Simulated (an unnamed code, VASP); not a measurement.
## One calculation of RbBr, two programs

```
CELL_PARAMETERS angstrom
4.19290 0.00000 0.00000
0.00000 4.19290 0.00000
0.00000 0.00000 4.19290
ATOMIC_POSITIONS crystal
Rb 0.00000 0.00000 0.00000
Br 0.50000 0.50000 0.50000
```

The cell comes from a database or a generator and needn't be the stable form of this composition.

Alike in both runs: functional PBE; k mesh 6 × 6 × 6; occupations gaussian, width 0.02 eV; no spin polarisation.

The unnamed code relaxed the structure, and its values are those at the end. VASP's run is a single point on that final structure, the one shown.

|  | VASP | unnamed code |
| --- | --- | --- |
| version | VASP 6.6.1 | unnamed code |
| potentials or method | VASP PAW PBE potentials, release 64 (Rb_sv, Br) | scalar-relativistic, plane waves, PAW |
| plane-wave cutoff (eV) | 520 | 420 |
| valence electrons in the cell | 16 | 16 |

```csv
,VASP,unnamed code,unnamed code less VASP
gap on the k mesh at the Fermi level (eV),3.92,3.93,+0.001
least direct gap on the mesh (eV),4.08,4.08,0.000
pressure (GPa),0.1,0.0,-0.03
```

The functional is the same, so the differences come from potentials, cutoffs and numerics.

A k mesh can miss the band edges.
